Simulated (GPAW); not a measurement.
# BaMn2P2 (I4/mmm) in GPAW: reference runs

Reference runs on BaMn2P2: the cell as given.

Everything below comes from runs of GPAW 26.7.0. Logs are shortened: lines on timing, memory, paths and dates and some standing lists are left out, and cuts for length are marked. The log counts tension as positive stress, the text compression.

## Step 1: The structure

The structure is tetragonal, space group I4/mmm (No. 139). Conventional cell: a = 4.037 Å, b = 4.037 Å, c = 13.061 Å, α = 90.00°, β = 90.00°, γ = 90.00°. Ba (site symmetry 4/mmm) has 8 P at 3.41 Å and 8 Mn at 3.84 Å as nearest neighbours. Mn (site symmetry -4m2) is surrounded by 4 P at 2.46 Å. P (site symmetry 4mm) has 4 Mn at 2.46 Å as nearest neighbours.

## Step 2: Single point, PBE, collinear spin, ferromagnetic start

run.py

```python
from ase import Atoms
from ase.dft.bandgap import bandgap
from ase.io import write
from ase.units import GPa
from gpaw import GPAW, PW

atoms = Atoms(['Ba', 'Mn', 'Mn', 'P', 'P'],
              cell=[[-2.0185, 2.0185, 6.5305],
                    [2.0185, -2.0185, 6.5305],
                    [2.0185, 2.0185, -6.5305]],
              scaled_positions=[[0.0, 0.0, 0.0],
                                [0.25, 0.75, 0.5],
                                [0.75, 0.25, 0.5],
                                [0.643, 0.643, 0.0],
                                [0.357, 0.357, 0.0]],
              pbc=True)
atoms.set_initial_magnetic_moments([0.0, 4.0, 4.0, 0.0, 0.0])

calc = GPAW(mode=PW(600),
            xc='PBE',
            kpts={'size': (9, 9, 9), 'gamma': True},
            occupations={'name': 'fermi-dirac', 'width': 0.05},
            nbands=44,
            convergence={'density': 1e-05, 'energy': 1e-05},
            maxiter=150,
            txt='gpaw.txt')
atoms.calc = calc
energy = atoms.get_potential_energy()
forces = atoms.get_forces()
stress = atoms.get_stress()
calc.write('gs.gpw')
write('result.traj', atoms)
print(f'Energy: {energy:.6f} eV')
print('Forces (eV/A):')
print(forces.round(4))
print('Stress (GPa):', (stress / GPa).round(3))
print('Moments:', calc.get_magnetic_moments().round(3))
print('Fermi level:', round(calc.get_fermi_level(), 4), 'eV')
print(f'Gap: {bandgap(calc)[0]:.4f} eV, direct: {bandgap(calc, direct=True)[0]:.4f} eV')
```

Potentials or basis: GPAW PAW data sets (gpaw-data 1.2.1), pw.

On the command line:

```bash
> OMP_NUM_THREADS=1 python run.py
```

gpaw.txt:

```text
__  _  _
 | _ |_)|_||  |
 |__||  | ||/\| - 26.7.0

Input parameters:
  mode=PW(ecut=600.0),
  convergence={'density': 1e-05, 'energy': 1e-05},
  kpts=MonkhorstPack(size=(9, 9, 9), gamma=True),
  maxiter=150,
  nbands=44,
  occupations=Occupations(name='fermi-dirac', width=0.05),
  xc=XC(name='PBE')

Diagonalizing LCAO Hamiltonian
Converting LCAO to pw mode

       P

       P Mn
            Mn

       Ba

Atoms  # Å, Bohr magnetons
|   | symbol |         x |        y |        z |    initial magnetic moments |
|---|--------|-----------|----------|----------|-----------------------------|
| 0 |     Ba |  0.000000 | 0.000000 | 0.000000 | ( 0.0000,  0.0000,  0.0000) |
| 1 |     Mn |  2.018500 | 0.000000 | 3.265250 | ( 0.0000,  0.0000,  4.0000) |
| 2 |     Mn | -0.000000 | 2.018500 | 3.265250 | ( 0.0000,  0.0000,  4.0000) |
| 3 |      P | -0.000000 | 0.000000 | 8.398223 | ( 0.0000,  0.0000,  0.0000) |
| 4 |      P | -0.000000 | 0.000000 | 4.662777 | ( 0.0000,  0.0000,  0.0000) |

Unit cell  # Å
| periodic |         x |         y |         z |  lengths |     angles |
|----------|-----------|-----------|-----------|----------|------------|
|      yes | -2.018500 |  2.018500 |  6.530500 | 7.127139 | 147.095854 |
|      yes |  2.018500 | -2.018500 |  6.530500 | 7.127139 | 147.095854 |
|      yes |  2.018500 |  2.018500 | -6.530500 | 7.127139 |  47.221876 |

Number of symmetries: 16
Symmetry operations  # r_c * U_cc + t_c -> r_c
|    | kind |            matrix            |
|----|------|------------------------------|
|  0 |  σ   |  1, 1, 1,  0, 0,-1,  0,-1, 0 |
|  1 |  C4  |  1, 1, 1,  0, 0,-1, -1, 0, 0 |
|  2 |  E   |  1, 0, 0,  0, 1, 0,  0, 0, 1 |
|  3 |  σ   |  1, 0, 0,  0, 1, 0, -1,-1,-1 |
|  4 |  σ   |  0, 1, 0,  1, 0, 0,  0, 0, 1 |
|  5 |  C2  |  0, 1, 0,  1, 0, 0, -1,-1,-1 |
|  6 |  C2  |  0, 0, 1, -1,-1,-1,  1, 0, 0 |
|  7 |  S4  |  0, 0, 1, -1,-1,-1,  0, 1, 0 |
|  8 |  C4  |  0, 0,-1,  1, 1, 1,  0,-1, 0 |
|  9 |  σ   |  0, 0,-1,  1, 1, 1, -1, 0, 0 |
| 10 |  σ   |  0,-1, 0, -1, 0, 0,  1, 1, 1 |
| 11 |  C2  |  0,-1, 0, -1, 0, 0,  0, 0,-1 |
| 12 |  C2  | -1, 0, 0,  0,-1, 0,  1, 1, 1 |
| 13 |  i   | -1, 0, 0,  0,-1, 0,  0, 0,-1 |
| 14 |  S4  | -1,-1,-1,  0, 0, 1,  1, 0, 0 |
| 15 |  C2  | -1,-1,-1,  0, 0, 1,  0, 1, 0 |

BZ-sampling:
  Number of BZ points: 729
  Number of IBZ points: 75

  Monkhorst-Pack size: [9, 9, 9]
  Monkhorst-Pack shift: [0, 0, 0]

K-points  # in reciprocal-cell coordinates
|     |                                coordinates |     weight |
|-----|--------------------------------------------|------------|
|   0 | (  0.00000000,   0.00000000,   0.00000000) | 0.00137174 |
|   1 | (  0.11111111,  -0.11111111,   0.00000000) | 0.00548697 |
|   2 | (  0.11111111,  -0.11111111,   0.11111111) | 0.00548697 |
|   3 | (  0.11111111,   0.00000000,   0.00000000) | 0.01097394 |
|   4 | (  0.11111111,   0.11111111,  -0.11111111) | 0.00274348 |
|   5 | (  0.22222222,  -0.22222222,   0.00000000) | 0.00548697 |
|   6 | (  0.22222222,  -0.22222222,   0.11111111) | 0.01097394 |
|   7 | (  0.22222222,  -0.22222222,   0.22222222) | 0.00548697 |
|   8 | (  0.22222222,  -0.11111111,   0.00000000) | 0.02194787 |
|   9 | (  0.22222222,  -0.11111111,   0.11111111) | 0.01097394 |
| ... |                                            |            |
|  74 | (  0.44444444,   0.44444444,   0.44444444) | 0.01097394 |

Plane wave coefficients: 3587
Cutoff: 600.0 eV

Spin-components: 2 (collinear spins)
Bands:           44
Projectors:      28
Spin-degeneracy: 1
Datatype:        complex128

Parallelization:
  kpt:    1
  domain: 1
  band:   1

Density:
  Valence electrons: 50.0
  Components: 2
  Grid points: [42 42 42]
  Charge: 0.0  # |e|

Potential:
  Grid points: [42 42 42]

species:
  Ba:
    name:    Barium
    Z:       56.0
    valence: 10
    core:    46
    charge:  0.0  # [|e|]
    compensation charges:
      type: gauss
      rc: 0.37  # [Å]
      lmax: 2
    cutoffs:
      filter: 2.06  # [Å]
      core: 2.33  # [Å]
    projectors
    | kind |    occ | energy [eV] | rcut [Å] |
    |------|--------|-------------|----------|
    |   5s |  2.000 |     -33.644 |    1.164 |
    |   6s |  2.000 |      -3.229 |    1.164 |
    |   5p |  6.000 |     -18.744 |    1.164 |
    |    p |        |       0.000 |    1.164 |
    |    d |        |       0.000 |    1.164 |
    |    d |        |      27.211 |    1.164 |

    Using partial waves for Ba as LCAO basis

  Mn:
    name:    Manganese
    Z:       25.0
    valence: 15
    core:    10
    charge:  0.0  # [|e|]
    compensation charges:
      type: gauss
      rc: 0.38  # [Å]
      lmax: 2
    cutoffs:
      filter: 2.14  # [Å]
      core: 0.86  # [Å]
    projectors
    | kind |    occ | energy [eV] | rcut [Å] |
    |------|--------|-------------|----------|
    |   3s |  2.000 |     -85.859 |    1.275 |
    |   4s |  2.000 |      -5.106 |    1.275 |
    |   3p |  6.000 |     -54.597 |    1.281 |
    |   4p |  0.000 |      -1.371 |    1.281 |
    |   3d |  5.000 |      -6.771 |    1.138 |
    |    d |        |      20.441 |    1.138 |

    Using partial waves for Mn as LCAO basis

  P:
    name:    Phosphorus
    Z:       15.0
    valence: 5
    core:    10
    charge:  0.0  # [|e|]
    compensation charges:
      type: gauss
      rc: 0.30  # [Å]
      lmax: 2
    cutoffs:
      filter: 1.69  # [Å]
      core: 1.81  # [Å]
    projectors
    | kind |    occ | energy [eV] | rcut [Å] |
    |------|--------|-------------|----------|
    |   3s |  2.000 |     -13.968 |    0.953 |
    |   3p |  3.000 |      -5.506 |    0.953 |
    |    s |        |      13.244 |    0.953 |
    |    p |        |      21.705 |    0.953 |
    |    d |        |       0.000 |    0.953 |

    Using partial waves for P as LCAO basis

Reference energy: -302911.845974  # eV

eigensolver:
  PPCG
  Converge bands: occupied
  niter=2

density mixing:
  MSR1-Mixer
  Pratt-step length: 0.05
  Maximum mixing coefficient: 0.75
  Old densities: 10
  SVD Regularization: 0.005
  Good broyden scale: 1.0
  Trust region scale: 1.0
  Backstep threshold: 4.0
  History deletion threshold: 6.0
  Fourier metric: weight=20.0, sigma=0.015

occupation numbers:
  Fermi-Dirac:
    width: 0.0500  # eV

poisson solver:
  ecut: 4800.0  # eV

xc functional:
  name: PBE with 2 nearest neighbor stencil

convergence criteria:
- Maximum integral of absolute [dens]ity change: 1e-05 electrons / valence electron
- Maximum [total energy] change in last 3 cyles: 1e-05 eV / valence electron
- Maximum integral of absolute [eigenst]ate change: 4e-08 eV^2 / valence electron
maximum number of iterations: 150

SCF iterations
|iter     | |      energy | eigst |  dens |  magmom |
|---------|-|-------------|-------|-------|---------|
|iter:   1| |  -35.025986 | +0.40 |       |  +8.0344|
|iter:   2| |  -35.028472 | -1.21 | -1.09 |  +7.9705|
|iter:   3| |  -34.836141 | -1.97 | -1.16 |  +7.6928|
|iter:   4| |  -34.892558 | -2.21 | -1.29 |  +7.2301|
|iter:   5| |  -34.969347 | -2.79 | -1.51 |  +6.6069|
|iter:   6| |  -34.995820 | -3.34 | -1.95 |  +6.1624|
|iter:   7| |  -35.016299 | -3.31 | -2.15 |  +5.6600|
|iter:   8| |  -35.027557 | -3.31 | -2.19 |  +5.1755|
|iter:   9| |  -35.043409 | -3.14 | -2.33 |  +4.7387|
|iter:  10| |  -35.056497 | -2.79 | -2.38 |  +3.9432|
|iter:  11| |  -35.054694 | -3.35 | -2.03 |  +4.4004|
|iter:  12| |  -35.053349 | -3.45 | -2.80 |  +4.0537|
|iter:  13| |  -35.055105 | -3.53 | -2.40 |  +4.4338|
|iter:  14| |  -35.055885 | -3.87 | -2.90 |  +4.2079|
|iter:  15| |  -35.056179 | -4.47 | -2.82 |  +4.3344|
|iter:  16| |  -35.056248c| -5.90 | -3.74 |  +4.3132|
|iter:  17| |  -35.056238c| -7.22 | -4.11 |  +4.3168|
|iter:  18| |  -35.056229c| -7.46c| -4.57 |  +4.3193|
|iter:  19| |  -35.056232c| -7.93c| -4.89 |  +4.3181|
|iter:  20| |  -35.056231c| -8.53c| -5.52c|  +4.3183|

Converged in 20 steps
Energy contributions relative to reference atoms: (reference = -302911.845974)

Energy contributions:
  Kinetic:          -1.904727
  Coulomb:           0.749124
  Zero:              0.297314
  External:          0.000000
  Xc:              -34.179891
  Entropy:          -0.036102
  Spinorbit:         0.000000
  ----------------------------
  Free energy:     -35.074282
  Extrapolated:    -35.056231

dipole moment: (-23.117366, -23.117366, -4.193979)  # |e|*Ang

Total magnetic moment: (0.000000, 0.000000, 4.318279)

Local magnetic moments
|        x |        y |         z |
|----------|----------|-----------|
| 0.000000 | 0.000000 | -0.006283 |  # Ba   0
| 0.000000 | 0.000000 |  2.184949 |  # Mn   1
| 0.000000 | 0.000000 |  2.184949 |  # Mn   2
| 0.000000 | 0.000000 | -0.078941 |  # P    3
| 0.000000 | 0.000000 | -0.078941 |  # P    4

Fermi level: 7.507
Eigenvalues  # (at kpt = [0.000, 0.000, 0.000])
| band index |      eig [eV] | occ [0-1] |      eig [eV] | occ [0-1] |
|------------|---------------|-----------|---------------|-----------|
|          0 |       -72.851 |     1.000 |       -70.428 |     1.000 |
|        ... |               |           |               |           |
|         16 |         3.853 |     1.000 |         4.769 |     1.000 |
|         17 |         3.853 |     1.000 |         4.769 |     1.000 |
|         18 |         4.764 |     1.000 |         5.036 |     1.000 |
|         19 |         4.764 |     1.000 |         5.036 |     1.000 |
|         20 |         4.848 |     1.000 |         5.952 |     1.000 |
|         21 |         5.823 |     1.000 |         7.337 |     0.968 |
[... 8 lines left out ...]
|         30 |         9.074 |     0.000 |        10.155 |     0.000 |
|         31 |         9.970 |     0.000 |        10.155 |     0.000 |
|        ... |               |           |               |           |
|         43 |        16.326 |     0.000 |        16.475 |     0.000 |

No gap
No difference between direct/indirect transitions

Forces  # eV/Ang
|        x |        y |        z |
|----------|----------|----------|
|  0.00000 |  0.00000 | -0.00000 |  # Ba   0
| -0.00000 |  0.00000 |  0.00000 |  # Mn   1
| -0.00000 | -0.00000 |  0.00000 |  # Mn   2
| -0.00000 |  0.00000 |  1.44179 |  # P    3
|  0.00000 | -0.00000 | -1.44179 |  # P    4

Stress tensor  # eV/Ang^3
|         x |         y |         z |
|-----------|-----------|-----------|
|  0.074244 |  0.000000 | -0.000000 |
|  0.000000 |  0.074244 | -0.000000 |
| -0.000000 | -0.000000 |  0.046708 |

# Writing to gs.gpw (mode='')
```

Wall time 27 min (1 thread of AMD EPYC 7R43 (Zen 3), shared host); peak memory 0.75 GiB.

Results:

```yaml
Free_energy: -35.0743 eV
Pressure: -10.4 GPa
Largest_force: 1.442 eV/Å
Band_gap_on_the_k_mesh: none (metal or under the smearing width)
Net_moment: 4.32 μB per cell
Site_moments: Ba -0.01; Mn +2.18; P -0.08 μB
```

Forces on the atoms (eV/Å):
```
Ba   0.000  0.000  0.000
Mn   0.000  0.000  0.000
Mn   0.000  0.000  0.000
P    0.000  0.000  1.442
P    0.000  0.000 -1.442
```

Stress tensor (GPa, compression positive):
```
-11.90   0.00   0.00
  0.00 -11.90   0.00
  0.00   0.00  -7.48
```

Caveat: only a ferromagnetic start was run, and an antiferromagnetic order may lie lower in energy; forces of over 1 eV/Å show positions far from the minimum, so gaps and moduli don't describe the material at rest; the program warned that so skewed a cell can give wrong results.
